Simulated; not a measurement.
Crystal: CuO.

```xyz
4
Lattice="0.0000 -2.1166 -2.1166 -2.1166 0.0000 -2.1166 2.1166 2.1166 -4.2331" Properties=species:S:1:pos:R:3 pbc="T T T"
Cu    0.0233   -0.0336   -4.1419
Cu    0.0233    2.0829   -6.2584
O    -0.0233    0.0336   -6.4409
O    -0.0233    0.0336   -2.2078
```

The cell comes from a database or a generator and needn't be the stable form of this composition.

```yaml
Program: an electronic-structure code
Task: relaxation of cell and atoms
Functional: LDA
Potentials_or_basis: built-in PAW
Cutoff: "420 eV (not typed: the program's choice for these potentials)"
k_mesh: 10 × 10 × 6
Occupations: fermi-dirac, width 0.05 eV
Spin: no spin polarisation
```

At the start: volume 9.48 Å³/atom.

**Question.** Where does the relaxation end?

**Answer.** It ends after 9 steps and the volume is 8.77 Å³/atom (-7.5 %); space group Fm-3m (No. 225, to 0.05 Å).

Step by step:
| step | energy change (eV) | largest force (eV/Å) | volume (Å³) |
| --- | --- | --- | --- |
| 1 | 0.0000 | 1.0079 | 37.93 |
| 2 | -0.1600 | 0.9640 | 36.46 |
| 3 | -0.3490 | 0.0091 | 35.23 |
| 4 | -0.3502 | 0.0035 | 35.18 |
| 5 | -0.3508 | 0.0002 | 35.15 |
| 6 | -0.3369 | 0.0002 | 35.15 |
| 7 | -0.3374 | 0.0000 | 35.09 |
| 8 | -0.3376 | 0.0000 | 35.07 |
| 9 | -0.3371 | 0.0000 | 35.07 |

Final structure:
```
CELL_PARAMETERS angstrom
0.00032 -2.06214 -2.05955
-2.06203 0.00025 -2.05949
2.06464 2.06456 -4.12184
ATOMIC_POSITIONS crystal
Cu 0.50000 0.50000 0.50000
Cu 0.00000 0.00000 0.00000
O 0.75000 0.75000 0.75000
O 0.25000 0.25000 0.25000
```

Caveat: the plane-wave basis is chosen anew once the cell has moved, so the energies of steps on either side of that aren't comparable; the pressure holds a Pulay correction of +1.1 GPa for the finite cutoff; the run has no spin polarisation; the PAW data sets come from PBE, with cores solved anew for the run's functional, which leaves a small shift of forces and pressure.

The LDA cell relaxation behind this (4 atoms in its input) took 2.3 min on 2 threads of Arm Neoverse V2, with a peak memory of 0.53 GiB. Launch command: `dft run input.yaml --threads 2 --pin off --max-ram 5632MiB --backend cpu --events-out ev --progress --plain --runs-dir out`. The host was shared, and the program was a development build.
